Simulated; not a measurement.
Ca3PbO:

```
Pb Ca O
1.0
     4.84700    0.00000    0.00000
     0.00000    4.84700    0.00000
     0.00000    0.00000    4.84700
Pb Ca O
1 3 1
Direct
  0.00000 0.00000 0.00000
  0.50000 0.50000 0.00000
  0.50000 0.00000 0.50000
  0.00000 0.50000 0.50000
  0.50000 0.50000 0.50000
```

Base run:

| Property | Result |
| --- | --- |
| Program | unnamed code |
| Functional | PBEsol |
| Potentials or basis | all-electron LAPW, scalar-relativistic |
| Cutoff | 223 eV (chosen from the basis error) |
| Basis error allowed | 0.002 eV/atom |
| k mesh | 6 × 6 × 6 |
| Occupations | fermi-dirac, width 0.05 eV |
| Spin | no spin polarisation |

Its results: pressure -1.6 GPa.

Q: The run is repeated on the same cell with these changes: functional from PBEsol to r2SCAN. What comes out?

A: Pressure -0.4 GPa.

Timing: of two timed runs behind this (inputs of 5 atoms), the shorter took 50 s of wall time and the longer 66 s, on 4 threads of Intel Xeon at 2.5 GHz (Skylake/Cascade Lake). The hosts were shared, and the program was a development build.
